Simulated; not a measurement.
Runs of the program on LiO. The structure is cubic, space group Pm-3m (No. 221). The conventional cell has a = 2.538 Å, b = 2.538 Å, c = 2.538 Å, α = 90.00°, β = 90.00°, γ = 90.00°. O (site symmetry m-3m) is surrounded by 8 Li at 2.20 Å. Li (site symmetry m-3m) has 8 O at 2.20 Å as nearest neighbours. The cell comes from a database or a generator and needn't be the stable form of this composition.

```tsv
task	level	cell	k mesh	cutoff (eV)	points for each segment of the path	mesh quality	gap on the mesh (eV)	pressure (GPa)	relaxed volume (Å³/atom)
relaxation of cell and atoms	HSEsol	relaxed	5 × 5 × 5	420	-	coarse	none	-	7.00
relaxation of cell and atoms	r2SCAN	relaxed	10 × 10 × 10	500	-	not flagged	none	0.0	(b)
relaxation of cell and atoms	r2SCAN+D3(BJ)+ATM	relaxed	10 × 10 × 10	500	-	not flagged	none	0.0	7.34
relaxation of cell and atoms	PBEsol	relaxed	10 × 10 × 10	420	-	not flagged	none	0.0	7.39
band structure	HSE06	as given	5 × 5 × 5	420	4	coarse	none	-	-
relaxation of cell and atoms	PBE0	relaxed	5 × 5 × 5	420	-	coarse	none	-	7.21
single point	PBE0	as given	8 × 8 × 8	420	-	not flagged	none	-	-
relaxation of cell and atoms	r2SCAN+D3(BJ)	relaxed	10 × 10 × 10	500	-	not flagged	none	0.0	(a)
```

Alike in all rows: potentials or basis built-in PAW; no spin polarisation; smearing fermi-dirac 0.05 eV.

Q: Fill in the values left out.

A: (a) 7.27; (b) 7.44.

Caveats: some runs use coarse meshes; an odd number of electrons without spin polarisation forces a metal; a magnetic or distorted state may lie lower; the PAW data sets come from PBE, with cores solved anew for the run's functional, which leaves a small shift of forces and pressure; the plane-wave basis is chosen anew once the cell has moved, so the energies of steps on either side of that aren't comparable (some runs); pairwise dispersion overbinds metals, which lowers pressure and volume (some runs).

A k mesh can miss the band edges.

A gap of «none» marks a metal or a gap under the smearing width.

Not every run made on this cell is shown here.

Run times: 8 timed runs behind this (inputs of 2 atoms) needed 3 to 39 s of wall time each (median 9 s), on 2 threads of various AMD EPYC, Arm Neoverse and Intel Xeon processors, plus one NVIDIA H100 GPU for 2 of the runs. Among them: PBEsol cell relaxation, 3 s on 2 threads; r2SCAN cell relaxation, 4.7 s on 2 threads; r2SCAN+D3(BJ) cell relaxation, 5.5 s on 2 threads; PBE0 cell relaxation, 15 s on 2 threads; HSEsol cell relaxation, 31 s on one NVIDIA H100 GPU, with 2 threads; HSE06 band structure, 39 s on 2 threads. This isn't a like-for-like benchmark. The hosts were shared, so the times are rough. The program was a development build.
